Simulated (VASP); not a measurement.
# BeTe: deformation potentials

BeTe, F-43m (no. 216), 2 atoms in the cell. LDA, deformation potentials by finite strains; PAW potentials Te, Be (LDA set).

Variation: hydrostatic, xx deformation; Step (strain; for the hydrostatic kind the relative change of volume): 0.01; Strains: hydrostatic, xx.

## Input

INCAR.step1:
```
SYSTEM = BeTe
ALGO     = Normal         ! electronic algorithm
EDIFF    = 1E-8           ! SCF threshold, eV
EDIFFG   = -0.001         ! ionic threshold
EFERMI   = MIDGAP       
ENCUT    = 330            ! plane-wave cutoff, eV
GGA      = CA             ! functional
IBRION   = 2              ! ionic algorithm
ISIF     = 3              ! what is computed and relaxed
ISMEAR   = 0              ! smearing method
LASPH    = .True.         ! aspherical terms in the spheres
LCHARG   = .False.        ! write CHGCAR
LREAL    = .False.        ! projectors in reciprocal space
LWAVE    = .False.        ! write WAVECAR
NELM     = 100            ! most SCF steps
NSW      = 60             ! ionic steps
PREC     = Accurate       ! precision mode
SIGMA    = 0.01           ! smearing width, eV
```

INCAR.step2, as INCAR.step1 but for:
```
- EDIFFG = -0.001
- IBRION = 2
- ISIF = 3
- NSW = 60
+ ISYM = 0
+ NBANDS = 12
```

INCAR.step3, as INCAR.step2 but for:
```
- ISYM = 0
+ ICORELEVEL = 1
```

INCAR.step5, as INCAR.step3 but for:
```
- ICORELEVEL = 1
- NBANDS = 12
+ EDIFFG = -0.001
+ IBRION = 2
+ ISIF = 2
+ NSW = 40
```

KPOINTS.step1:
```
k-points
0
Gamma
  9 9 9
```

KPOINTS.step2:
```
k-points
0
Gamma
  10 10 10
```

KPOINTS.step3:
```
k-points
0
Gamma
  7 7 7
```

KPOINTS_OPT:
```
Gamma, valence top, conduction bottom
5
Reciprocal
 0.0000000000  0.0000000000  0.0000000000 1
 0.0000000000  0.0000000000  0.0000000000 1
 0.5000000000  0.5000000000  0.0000000000 1
 0.0000000000  0.5000000000  0.5000000000 1
 0.5000000000  0.0000000000  0.5000000000 1
```

POSCAR.step1:
```
BeTe
1.0
    0.0000000000      2.7700000000      2.7700000000
    2.7700000000      0.0000000000      2.7700000000
    2.7700000000      2.7700000000      0.0000000000
Te Be
1 1
Direct
    0.7500000000      0.7500000000      0.7500000000
    0.0000000000      0.0000000000      0.0000000000
```

POSCAR.step2:
```
Te Be
 1.0000000000000000
     0.0000000000000000    2.7811942738131110    2.7811942738131110
     2.7811942738131110   -0.0000000000000000    2.7811942738131110
     2.7811942738131110    2.7811942738131110   -0.0000000000000000
 Te  Be
   1   1
Direct
  0.7500000000000001  0.7500000000000001  0.7500000000000001
  0.0000000000000000  0.0000000000000000 -0.0000000000000000
```

POSCAR.step3:
```
Te Be
 1.0000000000000000
     0.0000000000000000    2.7719390601594638    2.7719390601594638
     2.7719390601594638   -0.0000000000000000    2.7719390601594638
     2.7719390601594638    2.7719390601594638   -0.0000000000000000
 Te  Be
   1   1
Direct
  0.7500000000000001  0.7500000000000001  0.7500000000000001
  0.0000000000000000  0.0000000000000000 -0.0000000000000000
```

POSCAR.step4:
```
Te Be
 1.0000000000000000
     0.0000000000000000    2.7904803896539687    2.7904803896539687
     2.7904803896539687   -0.0000000000000000    2.7904803896539687
     2.7904803896539687    2.7904803896539687   -0.0000000000000000
 Te  Be
   1   1
Direct
  0.7500000000000000  0.7500000000000000  0.7500000000000000
  0.0000000000000000  0.0000000000000000 -0.0000000000000000
```

POSCAR.step5:
```
Te Be
 1.0000000000000000
     0.0000000000000000    2.7811942738131110    2.7811942738131110
     2.7533823310749801    0.0000000000000000    2.7811942738131110
     2.7533823310749801    2.7811942738131110    0.0000000000000000
 Te  Be
   1   1
Direct
  0.7500000000000001  0.7500000000000001  0.7500000000000001
  0.0000000000000000  0.0000000000000000  0.0000000000000000
```

POSCAR.step6:
```
Te Be
   1.00000000000000
     0.0000000000000000    2.7811942738131110    2.7811942738131110
     2.7533823310749801    0.0000000000000000    2.7811942738131110
     2.7533823310749801    2.7811942738131110    0.0000000000000000
  Te              Be
     1     1
Direct
     0.7500000000000000    0.7500000000000000    0.7500000000000000
     0.0000000000000000    0.0000000000000000    0.0000000000000000
```

POSCAR.step7:
```
Te Be
 1.0000000000000000
     0.0000000000000000    2.7811942738131110    2.7811942738131110
     2.8090062165512419    0.0000000000000000    2.7811942738131110
     2.8090062165512419    2.7811942738131110    0.0000000000000000
 Te  Be
   1   1
Direct
  0.7500000000000001  0.7500000000000001  0.7500000000000001
  0.0000000000000000  0.0000000000000000 -0.0000000000000000
```

POSCAR.step8:
```
Te Be
   1.00000000000000
     0.0000000000000000    2.7811942738131110    2.7811942738131110
     2.8090062165512419    0.0000000000000000    2.7811942738131110
     2.8090062165512419    2.7811942738131110    0.0000000000000000
  Te              Be
     1     1
Direct
     0.7500000000000000    0.7500000000000000    0.7500000000000000
     0.0000000000000000    0.0000000000000000    0.0000000000000000
```

Commands (each step's output is kept before the next begins):
```
cat potpaw_LDA.64/Te/POTCAR potpaw_LDA.64/Be/POTCAR > POTCAR
cp INCAR.step1 INCAR
cp KPOINTS.step1 KPOINTS
cp POSCAR.step1 POSCAR
mpirun -np 2 vasp_std > vasp.out
cp CONTCAR POSCAR
cp INCAR.step2 INCAR
cp KPOINTS.step2 KPOINTS
cp POSCAR.step2 POSCAR
mpirun -np 2 vasp_std > vasp.out
cp INCAR.step3 INCAR
cp KPOINTS.step3 KPOINTS
cp POSCAR.step3 POSCAR
mpirun -np 2 vasp_std > vasp.out
cp POSCAR.step4 POSCAR
mpirun -np 2 vasp_std > vasp.out
cp INCAR.step5 INCAR
cp POSCAR.step5 POSCAR
mpirun -np 2 vasp_std > vasp.out
cp INCAR.step3 INCAR
cp POSCAR.step6 POSCAR
mpirun -np 2 vasp_std > vasp.out
cp INCAR.step5 INCAR
cp POSCAR.step7 POSCAR
mpirun -np 2 vasp_std > vasp.out
cp INCAR.step3 INCAR
cp POSCAR.step8 POSCAR
mpirun -np 2 vasp_std > vasp.out
```

## Result

- Gap deformation potential per relative change of volume (eV): 2.46
- The same for the direct gap at Gamma per relative change of volume (eV): 0.90
- Gap deformation potential per strain xx, mean over the states that are equal without strain (eV): 2.46

Shift of the valence top, mean over its states that are equal at rest, against the deepest core levels (eV):

| k point | per relative change of volume | per strain xx |
|---|---|---|
| 0.000 0.000 0.000 | 1.02 | 1.02 |

Shift of the conduction bottom, mean over its states that are equal at rest, against the deepest core levels (eV):

| k point | per relative change of volume | per strain xx |
|---|---|---|
| 0.500 0.500 0.000 | 3.48 | 1.11 |
| 0.000 0.500 0.500 | 3.48 | 8.20 |
| 0.500 0.000 0.500 | 3.48 | 1.11 |

Limits: Runs without spin-orbit coupling miss its shifts and splittings of the bands, which are large with heavy elements; shifts of single edges take the deepest core levels as the reference, which a strain moves a little too.

VASP 6.6.1 took 38 s on 2 cores (Intel Xeon 6975P-C (Granite Rapids)), a shared host.
